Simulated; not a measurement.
# BaF2 and a denser form

These are results of an electronic-structure code, DFT PBE, scalar-relativistic, plane waves, PAW, not measurements. Settings: cutoff 420 eV, Γ-centred meshes spaced at most about 0.3 Å⁻¹ (2π included), Gaussian smearing. No spin polarisation.

These are static total energies at zero pressure. All cells are relaxed at this level.

```tsv
form	space group	conventional cell	V (Å³/atom)	E over A (meV/atom)
A	Fm-3m (No. 225)	a = 6.245 Å	20.29	0
B	Pnma (No. 62)	a = 6.790 Å, b = 4.108 Å, c = 7.988 Å	18.57	41
```

Question: Estimate the pressure at which B overtakes A in enthalpy, neglecting compression.

Answer: With H = E + PV and fixed volumes, the enthalpies cross at P = ΔE/(V_A − V) for a denser form of volume V). For B: 0.041 eV / 1.72 Å³ = 0.0238 eV/Å³ = 3.8 GPa. (1 eV/Å³ = 160.2 GPa.) The more open form is usually the softer one, so ΔV shrinks under load and the true crossing tends to lie higher; dense phases that weren't computed may step in before it.

Question: How much more entropy per atom would B need to be favoured over A at 300 K and zero pressure?

Answer: ΔS = ΔE/T = 0.041 eV / 300 K, and with k_B = 8.617×10⁻⁵ eV/K that is 1.6 k_B per atom. Vibrational entropies of polymorphs differ by a few tenths of k_B per atom as a rule, so this is out of reach.

Origin: A, reached from a cell as deposited in COD, among other starts; B, reached from a Materials Project cell.
